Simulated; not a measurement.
Input, command and steps of a relaxation.

```yaml
crystal:
  lattice:
    - [3.0570140121, 0.0, 0.0]
    - [-1.528507006, 2.6474517942, 0.0]
    - [0.0, 0.0, 5.1127177899]
  atoms:
    - { symbol: Al, position: [0.0, 0.0, 0.9995151814] }
    - { symbol: Ga, position: [0.6666666667, 0.3333333333, 0.4972036941] }
    - { symbol: "N", position: [0.6666666667, 0.3333333333, 0.1128429981] }
    - { symbol: "N", position: [0.0, 0.0, 0.6268381364] }
basis:
  ecutwfc: 420
kpoints:
  mp_grid: { grid: [12, 12, 6] }
hamiltonian:
  xc: lda
scf:
  occupations: { method: gaussian, width: 0.02 }
output:
  forces: true
  stress: true
  eigenvalues: true
relax:
  adjacent_minimum: "off"
  f_tol: 0.008
  max_steps: 40
  cell: { stress_tol: 0.015, fix: [a, b, gamma] }
```

```bash
dft run input.yaml --threads 1 --pin off --max-ram 2560MiB --backend cpu --events-out ev --progress --plain --runs-dir out
```

The calculation used DFT LDA, scalar-relativistic, plane waves, PAW.

Of 7 frames 6 are shown, positions in Å and forces in eV/Å; the SCF threshold varies from step to step. Steps run on the plane waves of an earlier cell, with a Pulay correction in the pressure. The basis is chosen afresh for the last frame, the zero of the energies, and at times for earlier ones too; energy and pressure step there, also at an unchanged geometry.

```xyz
4
Lattice="3.0570 0.0000 0.0000 -1.5285 2.6475 0.0000 0.0000 0.0000 5.1127" Properties=species:S:1:pos:R:3:forces:R:3 pbc="T T T" step=1 free_energy_over_end_meV_per_atom=2.90 pressure_GPa=6.71
Al    0.0000    0.0000    5.1102    0.0000    0.0000   -0.3516
Ga    1.5285    0.8825    2.5421    0.0000    0.0000   -0.4058
N     1.5285    0.8825    0.5769    0.0000    0.0000    0.3374
N     0.0000    0.0000    3.2048    0.0000    0.0000    0.4199
4
Lattice="3.0570 0.0000 0.0000 -1.5285 2.6475 0.0000 0.0000 0.0000 5.1087" Properties=species:S:1:pos:R:3:forces:R:3 pbc="T T T" step=2 free_energy_over_end_meV_per_atom=1.50 pressure_GPa=6.76
Al    0.0000    0.0000    5.1036    0.0000    0.0000   -0.2831
Ga    1.5285    0.8825    2.5352    0.0000    0.0000   -0.2795
N     1.5285    0.8825    0.5798    0.0000    0.0000    0.2576
N     0.0000    0.0000    3.2064    0.0000    0.0000    0.3051
4
Lattice="3.0570 0.0000 0.0000 -1.5285 2.6475 0.0000 0.0000 0.0000 5.1068" Properties=species:S:1:pos:R:3:forces:R:3 pbc="T T T" step=3 free_energy_over_end_meV_per_atom=0.00 pressure_GPa=6.59
Al    0.0000    0.0000    5.0888    0.0000    0.0000    0.0888
Ga    1.5285    0.8825    2.5238    0.0000    0.0000   -0.0175
N     1.5285    0.8825    0.5905    0.0000    0.0000   -0.0146
N     0.0000    0.0000    3.2177    0.0000    0.0000   -0.0567
4
Lattice="3.0570 0.0000 0.0000 -1.5285 2.6475 0.0000 0.0000 0.0000 5.1036" Properties=species:S:1:pos:R:3:forces:R:3 pbc="T T T" step=4 free_energy_over_end_meV_per_atom=-0.05 pressure_GPa=6.74
Al    0.0000    0.0000    5.0900    0.0000    0.0000   -0.0453
Ga    1.5285    0.8825    2.5206    0.0000    0.0000    0.0492
N     1.5285    0.8825    0.5907    0.0000    0.0000   -0.0385
N     0.0000    0.0000    3.2125    0.0000    0.0000    0.0347
4
Lattice="3.0570 0.0000 0.0000 -1.5285 2.6475 0.0000 0.0000 0.0000 5.1052" Properties=species:S:1:pos:R:3:forces:R:3 pbc="T T T" step=5 free_energy_over_end_meV_per_atom=-0.07 pressure_GPa=6.67
Al    0.0000    0.0000    5.0902    0.0000    0.0000   -0.0023
Ga    1.5285    0.8825    2.5227    0.0000    0.0000    0.0024
N     1.5285    0.8825    0.5895    0.0000    0.0000    0.0037
N     0.0000    0.0000    3.2149    0.0000    0.0000   -0.0038
4
Lattice="3.0570 0.0000 0.0000 -1.5285 2.6475 0.0000 0.0000 0.0000 5.1048" Properties=species:S:1:pos:R:3:forces:R:3 pbc="T T T" step=7 free_energy_over_end_meV_per_atom=0.00 pressure_GPa=6.69
Al    0.0000    0.0000    5.0897    0.0000    0.0000    0.0003
Ga    1.5285    0.8825    2.5226    0.0000    0.0000   -0.0005
N     1.5285    0.8825    0.5895    0.0000    0.0000    0.0001
N     0.0000    0.0000    3.2145    0.0000    0.0000    0.0001
```

It took 110 s on 1 thread of Intel(R) Xeon(R) Processor @ 2.50GHz (Skylake/Cascade Lake), on a shared host, peak memory 0.41 GiB.